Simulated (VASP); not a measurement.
Here is a VASP 6.6.1 calculation.

File INCAR:

```
PREC     = Accurate       # precision mode
ENCUT    = 600            # plane-wave cutoff, eV
EDIFF    = 1E-6           # SCF threshold, eV
ISMEAR   = -1             # smearing method
SIGMA    = 0.05           # smearing width, eV
LREAL    = F              # projectors in reciprocal space
LASPH    = T              # aspherical terms in the spheres
NELM     = 100            # most SCF steps
ALGO     = Normal         # electronic algorithm
ISIF     = 3              # what is computed and relaxed
LWAVE    = F              # write WAVECAR
LCHARG   = F              # write CHGCAR
GGA      = RP             # functional
IBRION   = 2              # ionic algorithm
NSW      = 60             # ionic steps
EDIFFG   = -0.01          # ionic threshold
```

Contents of KPOINTS:

```
Automatic mesh
0
Gamma
  10 10 10
```

File POSCAR:

```
BaO2
1.0
   -1.9008000000      1.9008000000      3.3893000000
    1.9008000000     -1.9008000000      3.3893000000
    1.9008000000      1.9008000000     -3.3893000000
Ba O
1 2
Direct
    0.0000000000      0.0000000000      0.0000000000
    0.6093000000      0.6093000000      0.0000000000
    0.3907000000      0.3907000000      0.0000000000
```

Potentials or basis: VASP PAW PBE potentials, release 64 (Ba_sv, O).

The run is started by

```console
$ cat potpaw_PBE.64/Ba_sv/POTCAR potpaw_PBE.64/O/POTCAR > POTCAR
$ mpirun -np 1 vasp_std > vasp.out
```

(1) Estimate the relaxed cell.

(2) What does it give for the relaxed volume?

(3) What does it give for the space group after relaxing (to 0.05 Å)?

## Answers

(1) a = 4.531 Å, b = 4.531 Å, c = 4.531 Å, α = 128.90°, β = 128.90°, γ = 75.17°.

(2) 18.28 Å³/atom.

(3) I4/mmm (No. 139).

Caveat: the PAW data sets were made with another functional, which shifts forces and pressure a little; the volume moved by +12 % from the deposited cell, more than functionals usually miss.

Cost: the RPBE cell relaxation behind this (3 atoms in its input) took 7.2 min of wall time on one MPI rank of Intel Xeon 6975P-C (Granite Rapids). The host was shared with other jobs, which can slow a run.
